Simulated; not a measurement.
Set up this calculation, as the native input.

* Task: relaxation of cell and atoms
* Functional: LDA
* Potentials or basis: all-electron LAPW, scalar-relativistic
* Basis error allowed: 0.001 eV/atom
* k mesh: 7 × 7 × 7
* Occupations: fermi-dirac, width 0.05 eV
* Spin: collinear spin, ferromagnetic start
* Starting moments: [1.0, 1.0] μB

Crystal: TiNi.

```
Ni Ti
1.0
     2.98807    0.00000    0.00000
     0.00000    2.98807    0.00000
     0.00000    0.00000    2.98807
Ni Ti
1 1
Direct
  0.00000 0.00000 0.00000
  0.50000 0.50000 0.50000
```

The cell comes from a database or a generator and needn't be the stable form of this composition.

These files were run (other wordings do the same):

input.yaml

```yaml
crystal:
  lattice:
    - [2.98806613, 0.0, 0.0]
    - [0.0, 2.98806613, 0.0]
    - [0.0, 0.0, 2.98806613]
  atoms:
    - { symbol: Ni, position: [0.0, 0.0, 0.0], spin: 1.0 }
    - { symbol: Ti, position: [0.5, 0.5, 0.5], spin: 1.0 }
kpoints:
  mp_grid: { grid: [7, 7, 7] }
scf:
  occupations: { method: fermi_dirac, width: 0.05 }
hamiltonian:
  xc: lda
  pseudopotentials: { kind: all_electron, lapw: { basis_error: 0.001 } }
magnetization:
  spin_polarized: true
output:
  forces: true
  stress: true
relax:
  f_tol: 0.005
  max_steps: 60
  cell: {}
```

Potentials or basis: all-electron LAPW, scalar-relativistic.

The run is started by

```console
$ dft run input.yaml --threads 2 --pin off --max-ram 6144MiB --backend cpu --events-out ev --progress --plain --runs-dir out
```

Results of the run:

- Relaxed volume: 12.66 Å³/atom
- Relaxed cell: a = 2.937 Å, b = 2.937 Å, c = 2.937 Å, α = 90.00°, β = 90.00°, γ = 90.00°
- Space group after relaxing (to 0.05 Å): Pm-3m (No. 221)
- Energy gained by relaxing: 19.8 meV/atom
- Ionic steps: 4
- Pressure after relaxing: 0.0 GPa
- Net moment: 0.00 μB per cell
- Absolute moment: 0.00 μB per cell

Caveat: the k mesh is thin for a metal, which can move the energy by tens of meV per atom; the starting moments weren't kept.

It took 21 s on 2 threads of Arm Neoverse V1 (shared host), peak memory 0.37 GiB.
